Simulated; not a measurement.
**How much do the gradients of Li6PS5Cl depend on the method?**

Cell: a Materials Project structure (computed, not necessarily an observed phase), atoms as given.

Space group F-43m (No. 216); a = 10.2795 Å.

```csv
site,Wyckoff,site symmetry,x,y,z
Li,24g,2.mm,0.7500,0.2500,0.9769
P,4b,-43m,0.5000,0.5000,0.5000
S8,16e,.3m,0.6155,0.6155,0.6155
S12,4c,-43m,0.7500,0.2500,0.7500
Cl,4a,-43m,0.0000,0.0000,0.0000
```

One atom of each set is listed; the run and its k-mesh use a cell of 13 atoms with edges of 7.27, 7.27, 7.27 Å.

First run. Method: Kohn–Sham DFT, PBE, plane waves and PAW, scalar-relativistic, 420 eV cutoff, Γ-centred 5×5×5 k-points, Fermi–Dirac smearing 0.02 eV.

```tsv
site	V_zz (10²¹ V/m²)	η
Li	0.21	0.41
S8	20.4	0.00
```

Second run. The same atoms and settings, except that the functional is r2SCAN and the cutoff is 500 eV.

Task: Given the first result, estimate the second.

Result: 

| site | V_zz | η | change of V_zz |
| --- | --- | --- | --- |
| Li | 0.19 | 0.45 | -0.02 |
| S8 | 20.5 | 0.00 | +0.10 |

The largest change of V_zz is on S8, from 20.4 to 20.5. Sites without a gradient aren't listed.

With these PAW files V_zz is typically within 2 to 3 % of all-electron values, but misses above 10 % occur on Li.

Of two timed runs behind this (inputs of 13 atoms), the shorter needed 16 s of wall time and the longer 39 s, on one thread of Arm Neoverse V1. Launch command: `dft run input.yaml --threads 1 --pin off --max-ram 2560MiB --backend cpu --events-out ev --progress --plain --runs-dir out`. The hosts were shared, so the times are rough. The program was a development build.
